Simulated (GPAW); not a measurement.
ZnS (Wurtzite-2H):

```xyz
4
Lattice="3.8110 0.0000 0.0000 -1.9055 3.3004 0.0000 0.0000 0.0000 6.2340" Properties=species:S:1:pos:R:3 pbc="T T T"
Zn    1.9055    1.1001    3.1170
Zn    0.0000    2.2003    0.0000
S     1.9055    1.1001    5.5171
S     0.0000    2.2003    2.4001
```

- Program: GPAW 26.7.0
- Task: relaxation of cell and atoms
- Functional: SCAN
- Potentials or basis: GPAW PAW data sets (gpaw-data 1.2.1)
- Cutoff: 600 eV
- Basis: pw
- k mesh: 6 × 6 × 3
- Occupations: fermi-dirac, width 0.05 eV
- Spin: no spin polarisation

At the start: pressure -0.7 GPa; volume 19.60 Å³/atom.

Task: How do energy, volume and symmetry change on relaxing?

Result: Over 13 steps the energy falls by 6.0 meV/atom and the volume is 19.39 Å³/atom (-1.1 %); space group P6_3mc (No. 186, to 0.05 Å).

Step by step:
| step | energy change (eV) | largest force (eV/Å) | pressure (GPa) | volume (Å³) |
| --- | --- | --- | --- | --- |
| 1 | 0.0000 | 0.3195 | -0.70 | 78.41 |
| 2 | -0.0061 | 0.2786 | -0.68 | 78.34 |
| 3 | -0.0215 | 0.0833 | -0.25 | 77.81 |
| 4 | -0.0226 | 0.0243 | -0.35 | 77.89 |
| 5 | -0.0228 | 0.0136 | -0.30 | 77.84 |
| 6 | -0.0234 | 0.0207 | -0.05 | 77.60 |
| 7 | -0.0236 | 0.0175 | 0.10 | 77.44 |
| 8 | -0.0237 | 0.0061 | 0.18 | 77.37 |
| 9 | -0.0238 | 0.0132 | 0.17 | 77.38 |
| 10 | -0.0239 | 0.0196 | 0.12 | 77.42 |
| 11 | -0.0240 | 0.0191 | 0.05 | 77.49 |
| 12 | -0.0240 | 0.0113 | 0.00 | 77.54 |
| 13 | -0.0241 | 0.0051 | -0.01 | 77.54 |

Final structure:
```xyz
4
Lattice="3.7920 0.0000 0.0000 -1.8960 3.2839 0.0000 0.0000 0.0000 6.2271" Properties=species:S:1:pos:R:3 pbc="T T T"
Zn    1.8960    1.0946    3.1454
Zn    0.0000    2.1893    0.0318
S     1.8960    1.0946    5.4741
S     0.0000    2.1893    2.3605
```

Caveat: the real-space grid changes only in steps as the cell moves; the PAW data sets were made with another functional, which shifts forces and pressure a little.

Time and hardware: the SCAN cell relaxation behind this (4 atoms in its input) took 30 min on one thread of Arm Neoverse V1. The host was shared with other jobs.
